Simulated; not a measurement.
# Charge transition levels of the H interstitial in AlP, term by term

Level of theory: DFT PBE, scalar-relativistic, plane waves, PAW. Settings: 420 eV cutoff, 2×2×2 k-mesh, shifted by half a step, Gaussian smearing of 0.01 eV, collinear spin in charge 0 alone.

Host crystal, relaxed:

```
CELL_PARAMETERS angstrom
3.88762 0.00000 0.00000
-1.94381 3.36678 0.00000
0.00000 0.00000 6.38084
ATOMIC_POSITIONS crystal
Al 0.33333 0.66667 0.00005
Al 0.66667 0.33333 0.50005
P 0.33333 0.66667 0.37495
P 0.66667 0.33333 0.87495
```

The H interstitial was set at (0.000, 0.000, 0.429) of the host cell, in a supercell of 48 sites (1002 Å³), relaxed at fixed cell in each charge q. In charges 0, -1 some atom moved by up to 1.1 Å, so the relaxed defect can differ in kind from the start: near the site, 3 P at 2.27 Å, 3 Al at 2.29 Å became 3 Al at 2.21 Å, 3 P at 2.58 Å (charge 0); 3 Al at 2.04 Å (charge -1). The host's Kohn–Sham gap is 1.96 eV and its static dielectric constant 10.5 (mean). For each charge: the supercell's free energy over the neutral one with q electrons exchanged at the valence band top, F(q) − F(0) + qE_v; the image-charge term; and the term that aligns the potential far from the defect with the host's.

```
 q F(q) − F(0) + qE_v (eV) image charge (eV) alignment (eV)
+1                   -0.562              0.195          -0.010
 0                    0.000              0.000           0.000
-1                    0.147              0.195          -0.046
```

Add the terms and find the levels between neighbouring charges, ε(q/q′) = [A(q′) − A(q)]/(q − q′), with and without the two corrections.

A(q): -0.376 eV for +1, 0.000 eV for 0, 0.296 eV for -1.
| level | corrected (eV over E_v) | uncorrected (eV) |
| --- | --- | --- |
| (+1/0) | 0.38 | 0.56 |
| (0/-1) | 0.30 | 0.15 |

As a check, a point charge in a simple cubic cell of this volume has q²αe²/(2εL) = 0.195 q² eV (e² = 14.40 eV Å, α = 2.837, L = 10.01 Å); the shape of the real cell and the anisotropy of ε can change it somewhat. The term grows as q², so it pushes donor levels down and acceptor levels up.

Which of these charges is lowest with the Fermi level at the valence band top, at mid-gap and at the conduction band bottom?

The line A(q) + qE_F that lies lowest gives the charge: +1 at E_F = 0.00 eV, -1 at E_F = 0.98 eV, -1 at E_F = 1.96 eV. The level (+1/0) lies above (0/-1), so charge 0 is never the lowest: a negative-U pattern, with a direct (+1/-1) level at 0.34 eV. Charges beyond those computed could lie lower near the band edges.

The neutral defect forms at 1.96 eV with atoms taken from and returned to the elements. What are the formation energies at those three Fermi levels, and what share of sites would hold the defect at 1200 K with E_F at mid-gap, if the host still stood at that temperature?

E_f = E_f(0) + A(q) + qE_F = 1.59, 1.28, 0.30 eV. In the dilute limit the share is exp(−E_f/k_BT) = exp(−1.280/0.1034) = 4.2×10⁻⁶, leaving out degeneracy and vibrational entropy. This is the H-rich limit; a poorer supply of H, or a competing compound of it, raises E_f. The small cell and the narrow Kohn–Sham gap leave errors of tenths of an eV or more, which change the share by orders of magnitude.

Hydrogen comes out amphoteric, a donor when the Fermi level is near the valence band and an acceptor over most of the gap, so it would counteract either type of doping. The cause is its 1s shell: emptied, it leaves a proton that seeks electron density on P; filled, it gives a hydride ion drawn to Al. The shortening of the nearest Al distances from 2.21 Å in the neutral state to 2.04 Å in the negative one fits this electrostatic attraction. Neutral hydrogen gains fully from neither, which favours disproportionation.

Negative-U behaviour is well known for hydrogen in semiconductors, but here it is only marginal: the corrected levels, at 0.38 and 0.30 eV, nearly coincide, and their order is not secure. One possible reason is that the positive charge state stayed in a local minimum without the short P–H bond a proton normally forms. A more stable bonded configuration would raise both (+1/0) and (+1/-1), widening the donor range and strengthening the negative-U character.

Cost: 7 of the runs behind this took 1.9 s to 4.3 min of wall time each (median 5.6 s), on 1 to 4 threads of Arm Neoverse V1 or Intel Xeon 6975P-C (Granite Rapids), where recorded. Of these: PBE single point (48 atoms), 4.6 s on 4 threads; PBE relaxation (3 runs, 49 atoms), 85 s to 4.3 min each on 4 threads. Launch command of the longest: `dft run input.yaml --threads 4 --pin off --max-ram 6144MiB --backend cpu --events-out ev --progress --plain --runs-dir out`. This isn't a like-for-like benchmark. Some machines were shared with other jobs. The program was a development build.
